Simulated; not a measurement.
## TePd: equation of state with r2SCAN

TePd:

```xyz
4
Lattice="4.1521 0.0000 0.0000 -2.0760 3.5958 0.0000 0.0000 0.0000 5.6719" Properties=species:S:1:pos:R:3 pbc="T T T"
Te    2.0761    1.1986    4.2539
Te    0.0000    2.3972    1.4180
Pd    0.0000    0.0000    2.8359
Pd    0.0000    0.0000    0.0000
```

- Program: an electronic-structure code
- Task: equation of state
- Functional: r2SCAN
- Potentials or basis: all-electron LAPW, scalar-relativistic
- Basis error allowed: 0.002 eV/atom
- k mesh: 7 × 7 × 5
- Occupations: fermi-dirac, width 0.05 eV
- Spin: no spin polarisation

The equilibrium volume is 21.75 Å³/atom. The bulk modulus at fixed shape and positions is 105 GPa. The pressure derivative of the bulk modulus is 5.1.

Energy against volume, from the lowest point:
```tsv
volume (Å³/atom)	energy (meV/atom)
19.900	61.28
20.324	34.73
20.747	16.26
21.171	4.95
21.594	0.00
22.018	0.69
22.441	6.38
```

All runs of the series together: 2.1 min on 2 threads of Arm Neoverse V1, on a shared host.

Caveat: the cell was scaled at fixed shape and fractional positions, which overstates the stiffness of a crystal with free parameters, most of all of layers and chains. Spin-orbit coupling is left out, which matters for the levels of Te.
